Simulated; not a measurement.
# NaNiO2 (C2/m): equation of state

An exercise on one series of results from a longer session: the logs are not shown, and one member is left open.

Program: an electronic-structure code. Level of theory: DFT PBE, scalar-relativistic, plane waves, PAW. These are calculated values, not measurements.

## The structure to begin with

It takes space group C2/m (No. 12, monoclinic). The conventional cell has a = 5.478 Å, b = 2.858 Å, c = 5.620 Å, α = 90.00°, β = 111.35°, γ = 90.00°. Around Na (site symmetry 2/m) lie 6 O at 2.35 to 2.39 Å. Around Ni (site symmetry 2/m) lie 6 O at 1.91 to 2.23 Å. O (site symmetry m) has 3 Ni at 1.91 to 2.23 Å and 3 Na at 2.35 to 2.39 Å as nearest neighbours.

Structure file:

```cif
data_structure
_symmetry_space_group_name_H-M 'P 1'
_symmetry_Int_Tables_number 1
_cell_length_a 3.0891
_cell_length_b 3.0891
_cell_length_c 10.5597
_cell_angle_alpha 96.677
_cell_angle_beta 96.677
_cell_angle_gamma 55.103
_cell_volume 81.93
loop_
_atom_site_label
_atom_site_type_symbol
_atom_site_fract_x
_atom_site_fract_y
_atom_site_fract_z
_atom_site_occupancy
Na1 Na 0.75000 0.75000 0.25000 1
Ni1 Ni 0.00000 0.00000 0.00000 1
O1 O 0.11280 0.11280 0.40252 1
O2 O 0.38720 0.38720 0.09748 1
Na2 Na 0.25000 0.25000 0.75000 1
Ni2 Ni 0.50000 0.50000 0.50000 1
O3 O 0.61280 0.61280 0.90252 1
O4 O 0.88720 0.88720 0.59748 1
```

An earlier run at PBE left this cell at 10.241 Å³/atom and -0.01 GPa (14×14×4 mesh). The large moments point both ways and cancel.

Volume factors to run: 0.980, 1.020, 0.960, 1.040.

Set-up of the first run:

input.yaml

```yaml
crystal:
  lattice:
    - [-2.7203703942, 1.4192449249, 0.0088403051]
    - [-2.7203703942, -1.4192449249, 0.0088403051]
    - [1.4093365771, 0.0, 10.3936685046]
  atoms:
    - { symbol: Na, position: [-0.25, -0.25, 0.25] }
    - { symbol: Ni, position: [0.0, 0.0, 0.0], spin: 0.78 }
    - { symbol: O, position: [0.1128008193, 0.1128008193, 0.4025164837] }
    - { symbol: O, position: [-0.6128008193, -0.6128008193, 0.0974835163] }
    - { symbol: Na, position: [0.25, 0.25, 0.75] }
    - { symbol: Ni, position: [0.5, 0.5, 0.5], spin: -0.78 }
    - { symbol: O, position: [0.6128008193, 0.6128008193, 0.9025164837] }
    - { symbol: O, position: [-0.1128008193, -0.1128008193, 0.5974835163] }
basis:
  ecutwfc: 420
  ecutrho_ratio: 4
kpoints:
  mp_grid: { grid: [14, 14, 4] }
hamiltonian:
  xc: pbe
scf:
  occupations: { method: gaussian, width: 0.05 }
output:
  forces: true
  stress: true
  eigenvalues: true
  populations: true
magnetization:
  spin_polarized: true
relax:
  f_tol: 0.01
  max_steps: 40
  cell: { stress_tol: 0.1, fix: [volume] }
```

Command:

```console
dft run input.yaml --threads 4 --pin off --max-ram 10240MiB --backend cpu --events-out ev --progress --plain --runs-dir out
```

Among the steps run: At 0.980 of the relaxed volume; Scaling the volume by 1.020; Volume × 0.960; Scaling the volume by 1.040.

One of the session's tables, all rows but one given; the rest of the session is left out.

It belongs to the step «Energy and pressure against volume». 

```
volume (Å³/atom)  energy (meV/atom)  pressure (GPa)  gap (eV)
           9.832               5.78            4.72      0.05
          10.037                  ?               ?         ?
          10.241               0.00           -0.01      0.14
          10.446               1.23           -1.91      0.19
          10.651               4.71           -3.53      0.25
```

Q: Estimate the row for volume (Å³/atom) = 10.037 from the others.

Worked estimate for «energy (meV/atom)». A straight line through the neighbours (9.832, 5.78) and (10.241, 0.00) gives 5.78 + (0.00 − 5.78) × (10.037 − 9.832) / (10.241 − 9.832) = 2.88; a parabola fitted to 3 rows on both sides gives 1.51.

The run gave: energy (meV/atom): 1.39; pressure (GPa): 2.20; gap (eV): 0.09. In «energy (meV/atom)» the line misses by +1.49 and the parabola by +0.12.

To keep in mind: Warnings in the runs' records: stability check not made.

Timing: 5 of the runs behind this (inputs of 8 atoms) took 96 s to 2.4 min of wall time each (median 1.7 min), on 4 threads of Arm Neoverse V1. The hosts were shared with other jobs. The program was a development build.
